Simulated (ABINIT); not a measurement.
Here is an ABINIT 10.8.3 (patched build) calculation.

File run.abi:

```
ndtset 7
getwfk -1
scalecart1 3*0.9795861087
scalecart2 3*0.9864848297
scalecart3 3*0.9932883884
scalecart4 3*1.0000000000
scalecart5 3*1.0066227096
scalecart6 3*1.0131594038
scalecart7 3*1.0196128224

pp_dirpath "./"
pseudos "Pb.GGA_PBE-JTH_sp.xml, Se.GGA_PBE-JTH.xml"

acell 3*1.0 Angstrom
rprim
     0.0000000000     3.0606500000     3.0606500000
     3.0606500000     0.0000000000     3.0606500000
     3.0606500000     3.0606500000     0.0000000000
ntypat 2
znucl 82 34
natom 2
typat 1 2
xred
     0.0000000000     0.0000000000     0.0000000000
     0.5000000000     0.5000000000     0.5000000000

ecut 15.0
pawecutdg 30.0

kptopt 1
ngkpt 8 8 8
nshiftk 1
shiftk 0.0 0.0 0.0

ixc -144130

nband 9
occopt 3
tsmear 0.05 eV

nstep 100
tolvrs 1.0e-9

iomode 3
prtwf 1
prtden 0
prteig 0
prtebands 0
```

Potentials or basis: JTH PAW PBE v2.0 sp.

The run is started by

```console
$ abinit run.abi > log 2>&1
```

Task: Predict the bulk modulus.

Result: 45 GPa (rough).

Task: Estimate the equilibrium volume.

Result: 31.70 Å³/atom (rough: see the caveat).

Energy against volume, from the lowest point:
| volume (Å³/atom) | energy (meV/atom) |
| --- | --- |
| 26.951 | 124.45 |
| 27.524 | 90.69 |
| 28.097 | 62.85 |
| 28.671 | 40.31 |
| 29.244 | 22.61 |
| 29.818 | 9.34 |
| 30.391 | 0.00 |

Caveat: pressures at fixed basis lie under the slope of the energies; the minimum lies near or beyond the end of the volumes run; the PAW data sets were made with another functional, which shifts forces and pressure a little; this set keeps more shells in the core, which shifts pressures and gaps. Spin-orbit coupling is left out, which matters for the levels of Pb.

Run time: the rPW86PBE equation of state behind this (2 atoms in its input) took 69 s of wall time on one thread of Arm Neoverse V2. The host was shared with other jobs.
